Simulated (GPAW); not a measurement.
# PbSe (Pm-3m) in GPAW: equation of state with r2SCAN

Aim: the equation of state of PbSe with r2SCAN.

Program: GPAW 26.7.0. These are calculated values, not measurements. Logs are shortened: lines on timing, memory, paths and dates and some standing lists are left out, and cuts for length are marked. The log counts tension as positive stress, the text compression.

## (1) Starting point

Symmetry: Pm-3m, No. 221, cubic system. Conventional cell: a = 3.784 Å, b = 3.784 Å, c = 3.784 Å, α = 90.00°, β = 90.00°, γ = 90.00°. Pb (site symmetry m-3m) is surrounded by 8 Se at 3.28 Å. Around Se (site symmetry m-3m) lie 8 Pb at 3.28 Å.

Measurements of this composition are mostly on another form, of space group No. 225.

## (2) Equation of state, r2SCAN

The input, run.py:

```python
from ase import Atoms
from ase.eos import EquationOfState
from ase.io import Trajectory
from ase.units import GPa
from gpaw import GPAW, PW

atoms = Atoms(['Pb', 'Se'],
              cell=[[3.784322, 0.0, 0.0],
                    [0.0, 3.784322, 0.0],
                    [0.0, 0.0, 3.784322]],
              scaled_positions=[[0.0, 0.0, 0.0],
                                [0.5, 0.5, 0.5]],
              pbc=True)

traj = Trajectory('eos.traj', 'w')
volumes, energies = [], []
for x in [0.94, 0.96, 0.98, 1.0, 1.02, 1.04, 1.06]:
    a = atoms.copy()
    a.set_cell(atoms.cell * x**(1 / 3), scale_atoms=True)
    calc = GPAW(mode=PW(600),
                xc='MGGA_X_R2SCAN+MGGA_C_R2SCAN',
                kpts={'size': (7, 7, 7), 'gamma': True},
                occupations={'name': 'fermi-dirac', 'width': 0.05},
                nbands=19,
                convergence={'density': 1e-05, 'energy': 1e-05},
                maxiter=150,
                txt=f'eos-{x:.2f}.txt')
    a.calc = calc
    energies.append(a.get_potential_energy(force_consistent=True))
    volumes.append(a.get_volume())
    p = -a.get_stress()[:3].mean() / GPa
    calc.write(f'eos-{x:.2f}.gpw')
    traj.write(a)
    print(f'{x:.2f} {volumes[-1]:10.4f} A^3 {energies[-1]:14.6f} eV {p:9.3f} GPa', flush=True)

v0, e0, B = EquationOfState(volumes, energies, eos='birchmurnaghan').fit()
print(f'V0 = {v0:.4f} A^3, E0 = {e0:.6f} eV, B0 = {B / GPa:.2f} GPa')
```

Potentials or basis: GPAW PAW data sets (gpaw-data 1.2.1), pw.

Command:

```
$ OMP_NUM_THREADS=1 python run.py
```

The log of the run:

```text
__  _  _
 | _ |_)|_||  |
 |__||  | ||/\| - 26.7.0

Input parameters:
  mode=PW(ecut=600.0),
  convergence={'density': 1e-05, 'energy': 1e-05},
  kpts=MonkhorstPack(size=(7, 7, 7), gamma=True),
  maxiter=150,
  nbands=19,
  occupations=Occupations(name='fermi-dirac', width=0.05),
  xc=XC(name='MGGA_X_R2SCAN+MGGA_C_R2SCAN')

Diagonalizing LCAO Hamiltonian
Converting LCAO to pw mode
   .--------.
  /|        |
 * |        |
 | |   Se   |
 | |        |
 | .--------.
 |/        /
 Pb-------*

Atoms  # Å, Bohr magnetons
|   | symbol |        x |        y |        z |    initial magnetic moments |
|---|--------|----------|----------|----------|-----------------------------|
| 0 |     Pb | 0.000000 | 0.000000 | 0.000000 | ( 0.0000,  0.0000,  0.0000) |
| 1 |     Se | 1.866588 | 1.866588 | 1.866588 | ( 0.0000,  0.0000,  0.0000) |

Unit cell  # Å
| periodic |        x |        y |        z |  lengths |    angles |
|----------|----------|----------|----------|----------|-----------|
|      yes | 3.733176 | 0.000000 | 0.000000 | 3.733176 | 90.000000 |
|      yes | 0.000000 | 3.733176 | 0.000000 | 3.733176 | 90.000000 |
|      yes | 0.000000 | 0.000000 | 3.733176 | 3.733176 | 90.000000 |

Number of symmetries: 48
Symmetry operations  # r_c * U_cc + t_c -> r_c
|    | kind |            matrix            |
|----|------|------------------------------|
|  0 |  E   |  1, 0, 0,  0, 1, 0,  0, 0, 1 |
|  1 |  σ   |  1, 0, 0,  0, 1, 0,  0, 0,-1 |
|  2 |  σ   |  1, 0, 0,  0, 0, 1,  0, 1, 0 |
|  3 |  C4  |  1, 0, 0,  0, 0, 1,  0,-1, 0 |
|  4 |  C4  |  1, 0, 0,  0, 0,-1,  0, 1, 0 |
|  5 |  σ   |  1, 0, 0,  0, 0,-1,  0,-1, 0 |
|  6 |  σ   |  1, 0, 0,  0,-1, 0,  0, 0, 1 |
|  7 |  C2  |  1, 0, 0,  0,-1, 0,  0, 0,-1 |
|  8 |  σ   |  0, 1, 0,  1, 0, 0,  0, 0, 1 |
|  9 |  C2  |  0, 1, 0,  1, 0, 0,  0, 0,-1 |
| 10 |  C3  |  0, 1, 0,  0, 0, 1,  1, 0, 0 |
| 11 |  S6  |  0, 1, 0,  0, 0, 1, -1, 0, 0 |
| 12 |  S6  |  0, 1, 0,  0, 0,-1,  1, 0, 0 |
| 13 |  C3  |  0, 1, 0,  0, 0,-1, -1, 0, 0 |
| 14 |  C4  |  0, 1, 0, -1, 0, 0,  0, 0, 1 |
| 15 |  S4  |  0, 1, 0, -1, 0, 0,  0, 0,-1 |
| 16 |  C3  |  0, 0, 1,  1, 0, 0,  0, 1, 0 |
| 17 |  S6  |  0, 0, 1,  1, 0, 0,  0,-1, 0 |
| 18 |  σ   |  0, 0, 1,  0, 1, 0,  1, 0, 0 |
| 19 |  C4  |  0, 0, 1,  0, 1, 0, -1, 0, 0 |
| 20 |  C2  |  0, 0, 1,  0,-1, 0,  1, 0, 0 |
| 21 |  S4  |  0, 0, 1,  0,-1, 0, -1, 0, 0 |
| 22 |  S6  |  0, 0, 1, -1, 0, 0,  0, 1, 0 |
| 23 |  C3  |  0, 0, 1, -1, 0, 0,  0,-1, 0 |
| 24 |  S6  |  0, 0,-1,  1, 0, 0,  0, 1, 0 |
| 25 |  C3  |  0, 0,-1,  1, 0, 0,  0,-1, 0 |
| 26 |  C4  |  0, 0,-1,  0, 1, 0,  1, 0, 0 |
| 27 |  σ   |  0, 0,-1,  0, 1, 0, -1, 0, 0 |
| 28 |  S4  |  0, 0,-1,  0,-1, 0,  1, 0, 0 |
| 29 |  C2  |  0, 0,-1,  0,-1, 0, -1, 0, 0 |
| 30 |  C3  |  0, 0,-1, -1, 0, 0,  0, 1, 0 |
| 31 |  S6  |  0, 0,-1, -1, 0, 0,  0,-1, 0 |
| 32 |  C4  |  0,-1, 0,  1, 0, 0,  0, 0, 1 |
| 33 |  S4  |  0,-1, 0,  1, 0, 0,  0, 0,-1 |
| 34 |  S6  |  0,-1, 0,  0, 0, 1,  1, 0, 0 |
| 35 |  C3  |  0,-1, 0,  0, 0, 1, -1, 0, 0 |
| 36 |  C3  |  0,-1, 0,  0, 0,-1,  1, 0, 0 |
| 37 |  S6  |  0,-1, 0,  0, 0,-1, -1, 0, 0 |
| 38 |  σ   |  0,-1, 0, -1, 0, 0,  0, 0, 1 |
| 39 |  C2  |  0,-1, 0, -1, 0, 0,  0, 0,-1 |
| 40 |  σ   | -1, 0, 0,  0, 1, 0,  0, 0, 1 |
| 41 |  C2  | -1, 0, 0,  0, 1, 0,  0, 0,-1 |
| 42 |  C2  | -1, 0, 0,  0, 0, 1,  0, 1, 0 |
| 43 |  S4  | -1, 0, 0,  0, 0, 1,  0,-1, 0 |
| 44 |  S4  | -1, 0, 0,  0, 0,-1,  0, 1, 0 |
| 45 |  C2  | -1, 0, 0,  0, 0,-1,  0,-1, 0 |
| 46 |  C2  | -1, 0, 0,  0,-1, 0,  0, 0, 1 |
| 47 |  i   | -1, 0, 0,  0,-1, 0,  0, 0,-1 |

BZ-sampling:
  Number of BZ points: 343
  Number of IBZ points: 20

  Monkhorst-Pack size: [7, 7, 7]
  Monkhorst-Pack shift: [0, 0, 0]

K-points  # in reciprocal-cell coordinates
|     |                                coordinates |     weight |
|-----|--------------------------------------------|------------|
|   0 | (  0.00000000,   0.00000000,   0.00000000) | 0.00291545 |
|   1 | (  0.14285714,   0.00000000,   0.00000000) | 0.01749271 |
|   2 | (  0.14285714,   0.14285714,   0.00000000) | 0.03498542 |
|   3 | (  0.14285714,   0.14285714,   0.14285714) | 0.02332362 |
|   4 | (  0.28571429,   0.00000000,   0.00000000) | 0.01749271 |
|   5 | (  0.28571429,   0.14285714,   0.00000000) | 0.06997085 |
|   6 | (  0.28571429,   0.14285714,   0.14285714) | 0.06997085 |
|   7 | (  0.28571429,   0.28571429,   0.00000000) | 0.03498542 |
|   8 | (  0.28571429,   0.28571429,   0.14285714) | 0.06997085 |
|   9 | (  0.28571429,   0.28571429,   0.28571429) | 0.02332362 |
| ... |                                            |            |
|  19 | (  0.42857143,   0.42857143,   0.42857143) | 0.02332362 |

Plane wave coefficients: 1763
Cutoff: 600.0 eV

Spin-components: 1 (collinear spins)
Bands:           19
Projectors:      11
Spin-degeneracy: 2
Datatype:        complex128

Parallelization:
  kpt:    1
  domain: 1
  band:   1

Density:
  Valence electrons: 20.0
  Components: 1
  Grid points: [24 24 24]
  Charge: 0.0  # |e|

Potential:
  Grid points: [24 24 24]

species:
  Pb:
    name:    Lead
    Z:       82.0
    valence: 14
    core:    68
    charge:  0.0  # [|e|]
    compensation charges:
      type: gauss
      rc: 0.38  # [Å]
      lmax: 2
    cutoffs:
      filter: 2.36  # [Å]
      core: 2.43  # [Å]
    projectors
    | kind |    occ | energy [eV] | rcut [Å] |
    |------|--------|-------------|----------|
    |   6s |  2.000 |     -11.969 |    1.259 |
    |   6p |  2.000 |      -3.506 |    1.275 |
    |   5d | 10.000 |     -21.211 |    1.217 |
    |    s |        |      15.243 |    1.259 |
    |    p |        |      23.705 |    1.275 |
    |    d |        |       6.001 |    1.217 |

    Using partial waves for Pb as LCAO basis

  Se:
    name:    Selenium
    Z:       34.0
    valence: 6
    core:    28
    charge:  0.0  # [|e|]
    compensation charges:
      type: gauss
      rc: 0.27  # [Å]
      lmax: 2
    cutoffs:
      filter: 1.77  # [Å]
      core: 2.67  # [Å]
    projectors
    | kind |    occ | energy [eV] | rcut [Å] |
    |------|--------|-------------|----------|
    |   4s |  2.000 |     -17.277 |    0.847 |
    |   4p |  4.000 |      -6.512 |    1.005 |
    |    s |        |       9.935 |    0.847 |
    |    p |        |      20.699 |    1.005 |
    |    d |        |       0.000 |    0.847 |

    Using partial waves for Se as LCAO basis

Reference energy: -633377.995495  # eV

eigensolver:
  PPCG
  Converge bands: occupied
  niter=2

density mixing:
  MSR1-Mixer
  Pratt-step length: 0.05
  Maximum mixing coefficient: 0.75
  Old densities: 10
  SVD Regularization: 0.005
  Good broyden scale: 1.0
  Trust region scale: 1.0
  Backstep threshold: 4.0
  History deletion threshold: 6.0
  Fourier metric: weight=20.0, sigma=0.015

occupation numbers:
  Fermi-Dirac:
    width: 0.0500  # eV

poisson solver:
  ecut: 4800.0  # eV

xc functional:
  name: MGGA_X_R2SCAN+MGGA_C_R2SCAN with 2 nearest neighbor stencil

convergence criteria:
[... 6 lines left out ...]
|iter     | |      energy | eigst |  dens |
|---------|-|-------------|-------|-------|
|iter:   1| |  -37.936661 | -0.18 |       |
|iter:   2| |  -34.328913 | -1.00 | -1.20 |
|iter:   3| |-9570854.592197 | +6.28 | -1.19 |
|iter:   4| |   -0.347923 | +1.53 | +2.39 |
|iter:   5| |  -34.128508 | +1.25 | -0.35 |
|iter:   6| |  -34.015689 | -0.83 | -1.34 |
|iter:   7| |  -34.018648 | -2.20 | -1.61 |
|iter:   8| |  -34.023726 | -2.89 | -2.03 |
|iter:   9| |  -34.025681 | -3.38 | -2.48 |
|iter:  10| |  -34.025902 | -4.12 | -2.99 |
|iter:  11| |  -34.025917 | -5.83 | -3.58 |
|iter:  12| |  -34.025913c| -6.66 | -4.03 |
|iter:  13| |  -34.025915c| -7.74c| -4.56 |
|iter:  14| |  -34.025914c| -8.04c| -4.86 |
|iter:  15| |  -34.025914c| -8.72c| -5.95c|

Converged in 15 steps
Energy contributions relative to reference atoms: (reference = -633377.995495)

Energy contributions:
  Kinetic:          26.247649
  Coulomb:         -25.219390
  Zero:             -0.123657
  External:          0.000000
  Xc:              -34.925272
  Entropy:          -0.010489
  Spinorbit:         0.000000
  ----------------------------
  Free energy:     -34.031159
  Extrapolated:    -34.025914

dipole moment: (-15.742763, -15.742763, -15.742763)  # |e|*Ang

Fermi level: 6.746
Eigenvalues  # (at kpt = [0.000, 0.000, 0.000])
| band index |      eig [eV] | occ [0-2] |
|------------|---------------|-----------|
|          0 |       -10.857 |     2.000 |
|        ... |               |           |
|          2 |       -10.693 |     2.000 |
|          3 |       -10.693 |     2.000 |
|          4 |       -10.693 |     2.000 |
|          5 |        -7.182 |     2.000 |
|          6 |        -0.231 |     2.000 |
|          7 |         5.081 |     2.000 |
[... 9 lines left out ...]
|         17 |        20.334 |     0.000 |
|         18 |        20.334 |     0.000 |

No gap
No difference between direct/indirect transitions

Stress tensor  # eV/Ang^3
|         x |         y |         z |
|-----------|-----------|-----------|
| -0.007065 | -0.000000 |  0.000000 |
| -0.000000 | -0.007065 |  0.000000 |
|  0.000000 |  0.000000 | -0.007065 |

# Writing to eos-0.96.gpw (mode='')
```

stdout:

```text
0.94    50.9439 A^3     -34.019124 eV     2.310 GPa
0.96    52.0278 A^3     -34.031159 eV     1.132 GPa
0.98    53.1117 A^3     -34.035297 eV     0.075 GPa
1.00    54.1956 A^3     -34.032573 eV    -0.906 GPa
1.02    55.2795 A^3     -34.023423 eV    -1.820 GPa
1.04    56.3635 A^3     -34.008357 eV    -2.666 GPa
1.06    57.4474 A^3     -33.987768 eV    -3.440 GPa
V0 = 53.2144 A^3, E0 = -34.035381 eV, B0 = 50.50 GPa
```

eos-0.94.txt:

```text
SCF iterations
|iter     | |      energy | eigst |  dens |
|---------|-|-------------|-------|-------|
|iter:   1| |  -37.895841 | -0.14 |       |
|iter:   2| |  -34.302761 | -1.01 | -1.20 |
|iter:   3| |-8009416.614603 | +6.20 | -1.19 |
|iter:   4| |   -0.035857 | +1.55 | +2.35 |
|iter:   5| |  -34.137036 | +1.22 | -0.36 |
[... 37 lines left out ...]
|          6 |         0.090 |     2.000 |
|          7 |         5.277 |     2.000 |
[... 9 lines left out ...]
|         17 |        20.686 |     0.000 |
|         18 |        20.686 |     0.000 |

No gap
No difference between direct/indirect transitions

Stress tensor  # eV/Ang^3
|         x |         y |         z |
|-----------|-----------|-----------|
| -0.014420 |  0.000000 |  0.000000 |
|  0.000000 | -0.014420 |  0.000000 |
|  0.000000 |  0.000000 | -0.014420 |

# Writing to eos-0.94.gpw (mode='')
```

Wall time 6.4 min (1 thread of Arm Neoverse V2, shared host); peak memory 0.81 GiB.

What came out:

| Item | Value |
| --- | --- |
| Equilibrium volume | 26.61 Å³/atom (rough: see the caveat) |
| Bulk modulus | 50 GPa (rough) |

Energy against volume, from the lowest point:
```csv
volume (Å³/atom),energy (meV/atom)
25.472,8.09
26.014,2.07
26.556,0.00
27.098,1.36
27.640,5.94
28.182,13.47
28.724,23.76
```

Caveat: the PAW data sets were made with another functional, which shifts forces and pressure a little. Spin-orbit coupling is left out, which matters for the levels of Pb.

## (3) For comparison

An earlier run on the cell as given: functional PBE; potentials or basis GPAW PAW data sets (gpaw-data 1.2.1); cutoff 600 eV; basis pw; k mesh 7 × 7 × 7; occupations fermi-dirac, width 0.05 eV; no spin polarisation.

* Pressure: -0.4 GPa
* Band gap on the k mesh: none (metal or under the smearing width)
